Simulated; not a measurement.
# Na2HgO2: a tetragonal deformation path

The task here is to estimate one member of a computed series from the others.

Computed with an electronic-structure code (DFT PBEsol, scalar-relativistic, plane waves, PAW, unless a step's input says otherwise).

## The structure to begin with

The structure is tetragonal, space group I4/mmm (No. 139). Conventional cell: a = 3.420 Å, b = 3.420 Å, c = 13.320 Å, α = 90.00°, β = 90.00°, γ = 90.00°. Around Na (site symmetry 4mm) lie 5 O at 2.37 to 2.45 Å. Around Hg (site symmetry 4/mmm) lie 2 O at 1.96 Å. Around O (site symmetry 4mm) lie 1 Hg at 1.96 Å and 5 Na at 2.37 to 2.45 Å.

Coordinates:

```
CELL_PARAMETERS angstrom
-1.71000 1.71000 6.66000
1.71000 -1.71000 6.66000
1.71000 1.71000 -6.66000
ATOMIC_POSITIONS crystal
Na 0.32500 0.32500 0.00000
Na 0.67500 0.67500 0.00000
Hg 0.00000 0.00000 0.00000
O 0.14700 0.14700 0.00000
O 0.85300 0.85300 0.00000
```

The structure comes from the Crystallography Open Database.

Set-up of the first run:

File input.yaml:

```yaml
crystal:
  lattice:
    - [-1.71, 1.71, 6.66]
    - [1.71, -1.71, 6.66]
    - [1.71, 1.71, -6.66]
  atoms:
    - { symbol: Na, position: [0.325, 0.325, 0.0] }
    - { symbol: Na, position: [0.675, 0.675, 0.0] }
    - { symbol: Hg, position: [0.0, 0.0, 0.0] }
    - { symbol: O, position: [0.147, 0.147, 0.0] }
    - { symbol: O, position: [0.853, 0.853, 0.0] }
basis:
  ecutwfc: 420
kpoints:
  mp_grid: { grid: [8, 8, 8] }
hamiltonian:
  xc: pbesol
scf:
  occupations: { method: gaussian, width: 0.1 }
output:
  forces: true
  stress: true
  eigenvalues: true
```

Among the steps run: Probe: one point at the start; The reference: the undisturbed cell on the scan's mesh; Point ρ = 0.850; Point ρ = 1.200; Point ρ = 0.920; ρ = 1.100; Point ρ = 0.960.

One of the session's tables, all rows but one given; the rest of the session is left out.

It belongs to the step «The scan collected». The scan, with free energies counted from the undisturbed cell:

| ρ | ΔE (meV/atom) | pressure (GPa) | gap on the mesh (eV) |
| --- | --- | --- | --- |
| 0.850 | 299.5 | 18.6 | 1.82 |
| 0.920 | ? | ? | ? |
| 0.960 | 19.1 | 3.1 | 1.88 |
| 1.000 | 0.0 | 0.0 | 1.81 |
| 1.100 | 51.5 | -4.3 | 1.08 |
| 1.200 | 179.2 | -5.2 | 0.30 |

Q: Estimate the row for ρ = 0.920 from the others.

Worked estimate for «ΔE (meV/atom)». A straight line through the neighbours (0.850, 299.5) and (0.960, 19.1) gives 299.5 + (19.1 − 299.5) × (0.920 − 0.850) / (0.960 − 0.850) = 121.1; a parabola fitted to 3 rows on both sides gives 82.4.

As computed: ΔE (meV/atom): 74.0; pressure (GPa): 7.4; gap on the mesh (eV): 1.90. In «ΔE (meV/atom)» the line misses by +47.1 and the parabola by +8.4.

Run times: 7 of the runs behind this (PBEsol single point; inputs of 5 atoms) needed 6.8 to 20 s of wall time each (median 18 s), on one thread (processor not recorded). The program was a development build.
